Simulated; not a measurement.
The system is Mn3SnN.

```
Sn Mn N
1.0
     4.06000    0.00000    0.00000
     0.00000    4.06000    0.00000
     0.00000    0.00000    4.06000
Sn Mn N
1 3 1
Cartesian
  0.0000 0.0000 0.0000
  2.0300 2.0300 0.0000
  2.0300 0.0000 2.0300
  0.0000 2.0300 2.0300
  2.0300 2.0300 2.0300
```

Base run:

| Quantity | Value |
| --- | --- |
| Program | unnamed code |
| Functional | PBE |
| Potentials or basis | built-in PAW |
| Cutoff | 420 eV (not typed: the program's choice for these potentials) |
| k mesh | 6 × 6 × 6 |
| Occupations | fermi-dirac, width 0.05 eV |
| Spin | collinear spin, ferromagnetic start |
| Starting moments | [0.0, 1.0, 1.0, 1.0, 0.0] μB |
| Fixed moment | 3 μB |

Its results: pressure -23.2 GPa; site moments Sn -0.12; Mn +1.00; N -0.11 μB.

Q: After a change of settings the same cell gave: pressure -2.3 GPa; site moments Sn -0.08; Mn +2.66; N -0.02 μB. Which change was it?
A. fixed moment from 3 μB to 24 μB; moments at the start from [0.0, 1.0, 1.0, 1.0, 0.0] to [0.0, 8.0, 8.0, 8.0, 0.0]
B. fixed moment from 3 μB to 9 μB; moments at the start from [0.0, 1.0, 1.0, 1.0, 0.0] to [0.0, 3.0, 3.0, 3.0, 0.0]
C. fixed moment from 3 μB to 18 μB; moments at the start from [0.0, 1.0, 1.0, 1.0, 0.0] to [0.0, 6.0, 6.0, 6.0, 0.0]
D. fixed moment from 3 μB to 6 μB; moments at the start from [0.0, 1.0, 1.0, 1.0, 0.0] to [0.0, 2.0, 2.0, 2.0, 0.0]

A: B.

Caveats: the total moment is fixed, so each spin has its own Fermi level; only a ferromagnetic start was run, and an antiferromagnetic order may lie lower in energy; the thresholds are loose for stress.

Cost: 7 timed runs behind this (PBE single point; inputs of 5 atoms) took 4.3 to 8.3 s of wall time each (median 5.9 s), on 2 threads of Arm Neoverse V1. Launch command: `dft run input.yaml --threads 2 --pin off --max-ram 5632MiB --backend cpu --events-out ev --progress --plain --runs-dir out`. The hosts were shared with other jobs. The program was a development build.
